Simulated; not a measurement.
Set up this calculation, as the native input.

- Task: relaxation of cell and atoms
- Functional: LDA
- Dispersion: D3(BJ)-ATM
- Potentials or basis: JTH PAW
- Cutoff: 1320 eV (not typed: the program's choice for these potentials)
- k mesh: 10 × 10 × 10
- Occupations: methfessel-paxton, width 0.1 eV
- Spin: no spin polarisation
- Hubbard terms: Zr d U = 3.5 eV
- Double counting: amf
- Hubbard projectors: ortho-atomic (the default)

The system is ZrN.

```
Zr N
1.0
     0.00000    2.30000    2.30000
     2.30000    0.00000    2.30000
     2.30000    2.30000    0.00000
Zr N
1 1
Direct
  0.50000 0.50000 0.50000
  0.00000 0.00000 0.00000
```

The input as run:

input.yaml

```yaml
crystal:
  lattice:
    - [0.0, 2.3, 2.3]
    - [2.3, 0.0, 2.3]
    - [2.3, 2.3, 0.0]
  atoms:
    - { symbol: Zr, position: [0.5, 0.5, 0.5] }
    - { symbol: "N", position: [0.0, 0.0, 0.0] }
hamiltonian:
  xc: lda
  pseudopotentials: { kind: paw, source: jth, xc_functional: pbe }
  dispersion: d3bjatm
  hubbard: { sites: [{ species: Zr, l: d, u_eff: 3.5 }], double_counting: amf }
kpoints:
  mp_grid: { grid: [10, 10, 10] }
scf:
  occupations: { method: methfessel_paxton, width: 0.1 }
output:
  forces: true
  stress: true
  write_density: true
  write_potential: true
  elf: true
  volumetric_format: npy
relax:
  f_tol: 0.01
  max_steps: 40
  cell: { stress_tol: 0.05 }
```

Potentials or basis: JTH PAW.

Command:

```sh
$ dft run input.yaml --threads 1 --pin off --max-ram 2560MiB --backend cpu --events-out ev --progress --plain --runs-dir out
```

Results of the run:

- Relaxed volume: 11.36 Å³/atom
- Relaxed cell: a = 3.179 Å, b = 3.179 Å, c = 3.179 Å, α = 60.00°, β = 60.00°, γ = 60.00°
- Space group after relaxing (to 0.05 Å): Fm-3m (No. 225)
- Energy gained by relaxing: 46.9 meV/atom
- Ionic steps: 5
- Pressure after relaxing: 0.0 GPa
- Band gap on the k mesh: none (metal or under the smearing width)

Caveat: the plane-wave basis is chosen anew once the cell has moved, so the energies of steps on either side of that aren't comparable; U without spin polarisation on a metal has little footing; pairwise dispersion overbinds metals, which lowers pressure and volume; the dispersion damping was fitted for another functional or another form of the correction.

Run time: 20 s on 1 thread of Arm Neoverse V2 (shared host), peak memory 0.44 GiB.
